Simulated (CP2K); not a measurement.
Runs of CP2K 2026.2 on MgZnO2. Symmetry: P3m1, No. 156, trigonal system. Conventional cell: a = 3.306 Å, b = 3.306 Å, c = 5.209 Å, α = 90.00°, β = 90.00°, γ = 120.00°. Zn (site symmetry 3m) has 4 O at 2.01 Å as nearest neighbours. Around Mg (site symmetry 3m) lie 4 O at 1.99 to 2.01 Å. O (site symmetry 3m) is surrounded by 3 Mg at 1.99 Å and 1 Zn at 2.01 Å. Around O (site symmetry 3m) lie 3 Zn at 2.01 Å and 1 Mg at 2.01 Å. The cell comes from a database or a generator and needn't be the stable form of this composition.

```csv
level,potentials or basis,smearing,EPS_DEFAULT,points a segment of the path (NPOINTS),gap on the mesh (eV),pressure (GPa)
r2SCAN,"POTENTIAL_UZH Zn GTH-SCAN-q12, Mg GTH-SCAN-q10, O GTH-SCAN-q6; TZVP-MOLOPT-SCAN-GTH basis",fermi-dirac 0.05 eV,1.0E-9,8,(b),-4.1
PBEsol,"POTENTIAL_UZH Zn GTH-PBE-q12, Mg GTH-PBE-q10, O GTH-PBE-q6; TZVP-MOLOPT-PBE-GTH basis",fermi-dirac 0.01 eV,1.0E-9,6,1.50,(a)
LDA,"GTH_POTENTIALS Zn GTH-PADE-q12, Mg GTH-PADE-q10, O GTH-PADE-q6; TZVP-MOLOPT-PBE-GTH basis",fermi-dirac 0.05 eV,1.0E-10,6,1.57,-7.4
TB-mBJ,"POTENTIAL_UZH Zn GTH-PBE-q12, Mg GTH-PBE-q10, O GTH-PBE-q6; TZVP-MOLOPT-PBE-GTH basis",fermi-dirac 0.05 eV,1.0E-9,8,0.85,-
```

Alike in all rows: task band structure; no spin polarisation; cell as given; k mesh 9 × 9 × 5.

Task: Fill in the values left out.

Result: (a) -2.6; (b) 2.05.

Caveats: the basis of atomic orbitals isn't converged, which shifts pressures, moduli and gaps; the potentials were made for another functional, which shifts forces and pressure (some runs); this is a model potential without an energy functional, so only levels have meaning (some runs).

Wall times with 4 atoms in the input: PBEsol band structure, 2.7 min; LDA band structure, 3.2 min; r2SCAN band structure, 5.4 min; TB-mBJ band structure, 8.6 min. They ran on 3 MPI ranks of AMD EPYC 7571. Launch command: `OMP_NUM_THREADS=1 mpirun -n 3 cp2k.psmp -i mgzno2_bands.inp -o mgzno2_bands.out`. The times give a sense of scale, and aren't a controlled comparison. The hosts were shared with other jobs, which can slow a run.
